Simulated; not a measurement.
The system is Ni3Pb2S2 (Shandite).

```xyz
7
Lattice="2.7880 1.6097 4.5528 -2.7880 1.6097 4.5528 0.0000 -3.2193 4.5528" Properties=species:S:1:pos:R:3 pbc="T T T"
Pb    0.0000    0.0000    6.8292
Pb    0.0000    0.0000    0.0000
Ni   -1.3940    0.8048    2.2764
Ni    0.0000   -1.6097    2.2764
Ni    1.3940    0.8048    2.2764
S     0.0000    0.0000    3.8926
S     0.0000    0.0000    9.7657
```

Base run:

* Program: an electronic-structure code
* Functional: LDA
* Potentials or basis: built-in PAW
* Cutoff: 420 eV (not typed: the program's choice for these potentials)
* k mesh: 6 × 6 × 6
* Occupations: fermi-dirac, width 0.05 eV
* Spin: collinear spin, ferromagnetic start
* Starting moments: [0.0, 0.0, 1.0, 1.0, 1.0, 0.0, 0.0] μB

Its results: band gap on the k mesh none (metal or under the smearing width); pressure -9.2 GPa; net moment 0.00 μB per cell; largest force 2.300 eV/Å.

Problem. The run is repeated on the same cell with these changes: functional from LDA to r2SCAN; cutoff from 420 eV (not typed: the program's choice for these potentials) to 500 eV (not typed: the program's choice for these potentials). What comes out?

Solution. Band gap on the k mesh none (metal or under the smearing width); pressure -3.4 GPa; net moment 0.30 μB per cell; site moments Pb -0.00; Ni +0.10; S +0.01 μB; largest force 2.055 eV/Å.

Caveats: the PAW data sets come from PBE, with cores solved anew for the run's functional, which leaves a small shift of forces and pressure; forces of over 1 eV/Å show positions far from the minimum, so gaps and moduli don't describe the material at rest; the density of states is complete only up to the lowest level of the last band computed; the starting moments weren't kept; the magnetic or orbital state may not be the lowest (some runs).

Timing: of two timed runs behind this (inputs of 7 atoms), the shorter needed 32 s of wall time and the longer 79 s, on 4 threads of Arm Neoverse V1. Launch command: `dft run input.yaml --threads 4 --pin off --max-ram 11264MiB --backend cpu --events-out ev --progress --plain --runs-dir out`. The hosts were shared, so the times are rough. The program was a development build.
